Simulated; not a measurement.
Runs of the program on PbSe (Clausthalite). Symmetry: Fm-3m, No. 225, cubic system. Conventional cell: a = 6.121 Å, b = 6.121 Å, c = 6.121 Å, α = 90.00°, β = 90.00°, γ = 90.00°. Pb (site symmetry m-3m) is surrounded by 6 Se at 3.06 Å. Se (site symmetry m-3m) has 6 Pb at 3.06 Å as nearest neighbours.

| level | k mesh | mesh quality | gap on the mesh (eV) | pressure (GPa) | relaxed volume (Å³/atom) |
| --- | --- | --- | --- | --- | --- |
| RPBE+D4 | 8 × 8 × 8 | not flagged | - | 0.0 | 28.83 |
| PBEsol+D3(BJ) | 8 × 8 × 8 | not flagged | - | 0.0 | 27.30 |
| RPBE+D3(BJ) | 8 × 8 × 8 | not flagged | 0.47 | 0.0 | 23.70 |
| revPBE+D3(BJ) | 8 × 8 × 8 | not flagged | - | 0.0 | 28.53 |
| HSE06 | 4 × 4 × 4 | coarse | (a) | 0.0 | (b) |

Alike in all rows: task relaxation of cell and atoms; potentials or basis built-in PAW; no spin polarisation; cell relaxed; cutoff (eV) 420; smearing fermi-dirac 0.05 eV.

Estimate the missing entries.

(a) 0.79; (b) 29.42.

Caveats: some runs use coarse meshes; the plane-wave basis is chosen anew once the cell has moved, so the energies of steps on either side of that aren't comparable; the PAW data sets come from PBE, with cores solved anew for the run's functional, which leaves a small shift of forces and pressure; spin-orbit coupling is left out, which as a rule narrows the gap of such compounds by several tenths of an eV (some runs); the volume moved by over 15 % (some runs); the volume moved by -17 % from the deposited cell, more than functionals usually miss (some runs).

A k mesh can miss the band edges, and the runs leave out spin-orbit coupling on Pb, Se.

Runs at the PBE level aren't shown here.

Wall time of the runs with 2 atoms in the input: revPBE+D3(BJ) cell relaxation, 3.3 s; RPBE+D4 cell relaxation, 3.6 s; PBEsol+D3(BJ) cell relaxation, 4.5 s; RPBE+D3(BJ) cell relaxation, 5.8 s; HSE06 cell relaxation, 40 s. They ran on 2 threads of Arm Neoverse V1. Launch command: `dft run input.yaml --threads 2 --pin off --max-ram 5632MiB --backend cpu --events-out ev --progress --plain --runs-dir out`. This isn't a like-for-like benchmark. The hosts were shared, and the program was a development build.
